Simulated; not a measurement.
GaP: strain energy, fitted

GaP, P6_3mc, a = 3.842 Å, c = 6.337 Å. This isn't the usual stable structure of the compound. The program: r2SCAN, PAW, 500 eV, Γ-centred 12×12×4 mesh on 4 atoms, Gaussian smearing 0.02 eV; no spin polarisation. Series: shear of c along a, cell held, atoms relaxed; x is the strain in per cent (engineering shear). y is the free energy over the unstrained cell, V0 = 20.248 Å³/atom. Symmetry makes y even in x.

| x (%) | y (meV/atom) |
| --- | --- |
| 0.0 | 0.00 |
| 1.0 | 0.29 |
| 2.0 | 1.18 |
| 3.0 | 2.66 |
| 4.0 | 4.72 |
| 6.0 | ? |

Question: Fit y = c2 x² + c4 x⁴ to the other rows, turn c2 into a modulus, and predict the missing energy.

Answer: Least squares on the rows shown. y = 0.2956 x² − 3.174×10⁻⁵ x⁴. In eV per unit strain² c2 is 2.956; this is the shear stiffness (E = ½ C V0 γ²): 2 × 2.956 × 160.2 / (20.248) = 47 GPa. At x = 6.0 the fit asked for gives 10.60 meV/atom. The run gave 10.59 meV/atom, so the fit is 0.01 meV/atom too high, a small miss on the scale of the series. The form still works here, 50 % of the fitted range beyond its end.

Cost: 6 runs of about 7.2 core-minutes in all, on Intel Xeon 6975P-C (Granite Rapids) (shared hosts).